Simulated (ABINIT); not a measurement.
A run of ABINIT 10.8.3 (patched build) is set up as follows.

File run.abi:

```
# Datasets: one volume each
ndtset 7
getwfk -1
scalecart1 3*0.9795861087
scalecart2 3*0.9864848297
scalecart3 3*0.9932883884
scalecart4 3*1.0000000000
scalecart5 3*1.0066227096
scalecart6 3*1.0131594038
scalecart7 3*1.0196128224

# Pseudopotentials
pp_dirpath "./"
pseudos "Cr.GGA_PBE-JTH.xml"

# Structure
acell 3*1.0 Angstrom
rprim
    -1.4844496776     1.4844496776     1.4844496776
     1.4844496776    -1.4844496776     1.4844496776
     1.4844496776     1.4844496776    -1.4844496776
ntypat 1
znucl 24
natom 1
typat 1
xred
     0.0000000000     0.0000000000     0.0000000000

# Plane-wave basis
ecut 28.0
pawecutdg 50.0
pawxcdev 0

# k points
kptopt 1
ngkpt 10 10 10
nshiftk 1
shiftk 0.0 0.0 0.0

# Exchange and correlation
ixc -120135

# Bands and occupations
nband 12
occopt 3
tsmear 0.05 eV

# Spin
nsppol 2
spinat
     0.0000000000     0.0000000000     3.0000000000

# SCF cycle
nstep 100
tolvrs 1.0e-9

# Output
iomode 3
prtwf 1
prtden 0
prteig 0
prtebands 0
enunit 2
```

Potentials or basis: JTH PAW PBE v2.0.

The run is started by

```sh
$ abinit run.abi > log 2>&1
```

(1) Estimate the bulk modulus.

(2) Estimate the equilibrium volume.

Answers

(1) 273 GPa (rough).

(2) 11.09 Å³/atom (rough: see the caveat).

Caveat: pressures at fixed basis lie under the slope of the energies; the minimum lies near or beyond the end of the volumes run; the PAW data sets were made with another functional, which shifts forces and pressure a little.

The AM05 equation of state behind this took 5.1 min of wall time on one thread of AMD EPYC 7R43 (Zen 3). The host was shared with other jobs, which can slow a run.
